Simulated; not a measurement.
TiCo3:

```xyz
4
Lattice="3.5710 0.0000 0.0000 0.0000 3.5710 0.0000 0.0000 0.0000 3.5710" Properties=species:S:1:pos:R:3 pbc="T T T"
Co    1.7855    1.7855    0.0000
Co    1.7855    0.0000    1.7855
Co    0.0000    1.7855    1.7855
Ti    0.0000    0.0000    0.0000
```

Base run:

| Quantity | Value |
| --- | --- |
| Program | unnamed code |
| Functional | PBEsol |
| Potentials or basis | built-in PAW |
| Cutoff | 420 eV (not typed: the program's choice for these potentials) |
| k mesh | 6 × 6 × 6 |
| Occupations | fermi-dirac, width 0.05 eV |
| Spin | collinear spin, ferromagnetic start |
| Starting moments | [2.0, 2.0, 2.0, 1.0] μB |
| Fixed moment | 7 μB |

Its results: pressure 19.5 GPa; site moments Co +2.02; Ti +0.55 μB.

Question: The run is repeated on the same cell with these changes: fixed moment from 7 μB to 10.5 μB; moments at the start from [2.0, 2.0, 2.0, 1.0] to [3.0, 3.0, 3.0, 1.5]. What comes out?

Answer: Pressure 41.7 GPa; site moments Co +2.62; Ti +1.54 μB.

Caveats: the total moment is fixed, so each spin has its own Fermi level; the PAW data sets come from PBE, with cores solved anew for the run's functional, which leaves a small shift of forces and pressure; the thresholds are loose for stress; the pressure on the cell as given is tens of GPa (some runs).

Of two timed runs behind this (PBEsol single point; inputs of 4 atoms), the shorter took 3.1 s of wall time and the longer 3.3 s, on 2 threads of Arm Neoverse V2. Launch command: `dft run input.yaml --threads 2 --pin off --max-ram 5632MiB --backend cpu --events-out ev --progress --plain --runs-dir out`. The hosts were shared with other jobs. The program was a development build.
